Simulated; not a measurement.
## LaGd4LuBi2Cl8O8: frames of a relaxation, 1 La, 2 Bi, 1 Lu on the 4 sites of La, cell and atoms relaxed

All numbers are calculated (PBE, collinear spin, no spin-orbit coupling; PAW set soft_2, 420 eV, k-mesh 2×2×2), not measured.

Positions in Å and forces in eV/Å; free energies count from the last frame, each frame in a plane-wave basis chosen at its own cell.

```
24
Lattice="0.000 7.910 0.000 -7.910 0.000 0.000 3.955 -3.955 7.011" Properties=species:S:1:pos:R:3:forces:R:3 pbc="T T T" step=1 dE=0.783eV
Cl   -3.936   -0.018    4.428   -0.041    0.022    0.378
Cl   -3.947    3.948    4.434   -0.049   -0.028    0.241
Cl    0.031   -0.010    4.397   -0.048    0.016    0.590
Cl   -0.010    3.943    4.408    0.098    0.047   -0.014
Cl   -1.956    1.968    2.604    0.204    0.325   -0.144
Cl   -1.979    5.909    2.626    0.257   -0.252   -0.217
Cl   -5.917    2.001    2.608   -0.295    0.234   -0.063
Cl   -5.919    5.928    2.599   -0.263   -0.348   -0.110
Gd   -1.975    1.969    5.832   -0.194   -0.303   -0.245
Gd   -1.972   -1.982    5.829   -0.209    0.272   -0.614
Gd    1.965    1.986    5.833    0.192   -0.378   -0.354
Gd    1.953   -1.964    5.828    0.287    0.291   -0.222
Bi   -3.953    0.013    1.239   -0.120   -0.200   -0.987
La   -3.949    3.939    1.223    0.006    0.382    0.926
Bi   -0.005    0.021    1.219    0.116   -0.225   -0.880
Lu    0.040    3.940    1.226   -0.069    0.106   -1.722
O    -1.978   -0.054    6.979   -0.995    0.547    0.447
O    -1.971    3.970    6.946    0.057   -0.251    0.599
O     1.954    0.018    6.935    1.081   -0.314    0.547
O     1.980    3.948    6.990   -0.158    0.227    0.282
O    -0.018    1.988    6.968    0.067    0.599    0.121
O    -0.030   -1.947    6.987    0.501   -1.092   -0.117
O    -3.950    1.958    6.960    0.040   -0.224    0.851
O    -3.931   -2.010    6.978   -0.466    0.547    0.709
```

```
24
Lattice="0.000 7.869 0.000 -7.856 0.000 0.000 3.928 -3.935 7.209" Properties=species:S:1:pos:R:3:forces:R:3 pbc="T T T" step=7 dE=0.000eV
Cl   -3.924   -0.003    4.621   -0.001    0.000   -0.002
Cl   -3.925    3.931    4.651    0.000   -0.001    0.006
Cl    0.003   -0.003    4.702    0.001   -0.001   -0.002
Cl    0.003    3.930    4.737    0.000    0.000    0.008
Cl   -1.857    2.109    2.636    0.004   -0.001   -0.011
Cl   -1.857    5.754    2.636    0.004    0.001   -0.011
Cl   -5.993    2.108    2.636   -0.004   -0.001   -0.012
Cl   -5.993    5.754    2.637   -0.004    0.001   -0.012
Gd   -1.954    1.937    5.980   -0.005    0.007   -0.013
Gd   -1.954   -1.944    5.980   -0.004   -0.005   -0.013
Gd    1.960    1.937    5.980    0.006    0.003   -0.013
Gd    1.961   -1.944    5.980    0.003   -0.002   -0.013
Bi   -3.925   -0.003    1.131   -0.001    0.000   -0.008
La   -3.925    3.931    1.342    0.003   -0.001    0.021
Bi    0.003   -0.004    1.148    0.001   -0.001    0.008
Lu    0.003    3.931    1.042   -0.002    0.003    0.028
O    -2.008   -0.004    7.165    0.001    0.000    0.006
O    -1.971    3.931    7.180    0.007    0.000    0.005
O     2.015   -0.004    7.165   -0.004    0.001    0.003
O     1.978    3.931    7.180   -0.008    0.000    0.005
O     0.003    1.996    7.195    0.000    0.000    0.006
O     0.003   -2.004    7.194    0.001    0.001    0.007
O    -3.925    1.967    7.166    0.001   -0.004    0.002
O    -3.925   -1.974    7.166    0.001    0.000    0.004
```

Caveats: Gd without a U keeps its half-filled shell, but its 4f levels lie too near the Fermi level; open f or d shells may hold a state above the lowest.

Cost: the PBE cell relaxation behind this (24 atoms in its input) took 2.4 min of wall time on 8 threads of Arm Neoverse V1, with a peak memory of 3.1 GiB. The command was `dft run input.yaml --threads 8 --pin off --max-ram 14336MiB --backend cpu --events-out ev --progress --plain --runs-dir out`. The host was shared, so the time is rough. The program was a development build.
